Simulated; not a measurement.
Bi2Se3 (Paraguanajuatite):

```xyz
5
Lattice="2.0715 1.1960 9.5453 -2.0715 1.1960 9.5453 0.0000 -2.3920 9.5453" Properties=species:S:1:pos:R:3 pbc="T T T"
Bi    0.0000    0.0000   17.1587
Bi    0.0000    0.0000   11.4773
Se    0.0000    0.0000   22.5738
Se    0.0000    0.0000    6.0622
Se    0.0000    0.0000    0.0000
```

Base run:

```yaml
Program: an electronic-structure code
Functional: LDA
Potentials_or_basis: all-electron LAPW, scalar-relativistic
Cutoff: 208 eV (chosen from the basis error)
Basis_error_allowed: 0.002 eV/atom
k_mesh: 8 × 8 × 8
Occupations: fermi-dirac, width 0.05 eV
Spin: no spin polarisation
```

Its results: band gap on the k mesh 0.10 eV, direct; pressure -1.8 GPa; largest force 0.118 eV/Å.

Problem. After a change of settings the same cell gave: band gap on the k mesh 0.49 eV, direct; pressure 1.4 GPa; largest force 0.079 eV/Å. Which change was it?
A. functional from LDA to PBEsol
B. functional from LDA to PBE
C. functional from LDA to r2SCAN

Solution. C.

r2SCAN gives the wider gap, since meta-GGAs in the generalised Kohn-Sham scheme recover part of the derivative discontinuity.

Caveats: spin-orbit coupling is left out, which as a rule narrows the gap of such compounds by several tenths of an eV.

Wall time of the runs with 5 atoms in the input: PBE band structure, 47 s; r2SCAN band structure, 50 s; PBEsol band structure, 55 s; LDA band structure, 67 s. They ran on 4 threads of Arm Neoverse V1. The times give a sense of scale, and aren't a controlled comparison. The hosts were shared, so the times are rough. The program was a development build.
